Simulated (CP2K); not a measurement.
HfOs in CP2K: tuning alpha

HfOs:

```
CELL_PARAMETERS angstrom
3.23900 0.00000 0.00000
0.00000 3.23900 0.00000
0.00000 0.00000 3.23900
ATOMIC_POSITIONS crystal
Os 0.50224 0.49180 0.49271
Hf 0.99492 0.99331 0.99091
```

The cell isn't the ideal one: atoms moved at random, drawn with an rms of 0.05 Å.

- Program: CP2K 2026.2
- Task: single point
- Functional: PBE
- Potentials or basis: POTENTIAL_UZH Os GTH-PBE-q16, Hf GTH-PBE-q12; DZVP-MOLOPT-PBE-GTH basis
- Density cutoff: 6123 eV
- k mesh: 6 × 6 × 6
- Occupations: fermi-dirac, width 0.05 eV
- Spin: no spin polarisation

These are the settings of the first run; the series varies alpha, with any setting tied to it.

Hardware: 8 threads of Arm Neoverse N1.

| alpha | energy less the last converged row (meV/atom) | SCF cycles | wall time (s) | peak memory (GiB) |
| --- | --- | --- | --- | --- |
| 0.05 | 0.00 | 13 | 40 | 0.33 |
| 0.1 | 0.00 | 14 | 43 | 0.32 |
| 0.2 | 0.00 | 12 | 38 | 0.33 |
| 0.3 | 0.00 | 11 | 35 | 0.32 |
| 0.4 | 0.00 | 11 | 35 | 0.32 |
| 0.6 | 0.00 | 10 | 32 | 0.33 |
| 0.8 | 0.00 | 9 | 29 | 0.32 |

Fastest here: 0.8 (29 s), level within noise with 0.3, 0.4, 0.6; slowest of those that converged: 0.1 (43 s). These are single runs, one after another on one machine, so differences under about a fifth mean little.

 The run has no spin-orbit coupling, so splittings on Hf, Os are missing.
